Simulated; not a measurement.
Method: r²SCAN, scalar-relativistic; no spin polarisation; PAW, 500 eV, Γ-centred 10×10×10 mesh, 0.05 eV Gaussian smearing; PAW files: the program's generated set soft_2.

A compound NbX has these computed properties.

* Space group: Pm-3m (No. 221)
* Conventional cell: a = 3.159 Å, b = 3.159 Å, c = 3.159 Å, α = 90.00°, β = 90.00°, γ = 90.00°
* Volume: 15.77 Å³/atom
* Band gap: zero (metallic)
* Density of states at the Fermi level: about 2 states/(eV·atom)
* Bader charges: Nb 1.13; X -1.13 e
* Formation energy from the elements (0 K, uncorrected): -0.20 eV/atom
* Bulk modulus (Birch–Murnaghan): 251 GPa
* Pressure derivative B0′: 4.4

Sites: Nb on 1a, X on 1b.

**Question.** Which element is X?
A. Ru
B. Rh
C. Tc
D. Pd

**Answer.** A. X is Ru, so the compound is NbRu.

The chain of runs began from a cell as deposited in COD, expanded in volume.

Cost: 6 of the runs behind this (r2SCAN single point; inputs of 2 atoms) took 0.64 to 4.1 s of wall time each (median 0.67 s), on 4 threads of Intel Xeon 6975P-C (Granite Rapids). The hosts were shared with other jobs. The program was a development build.
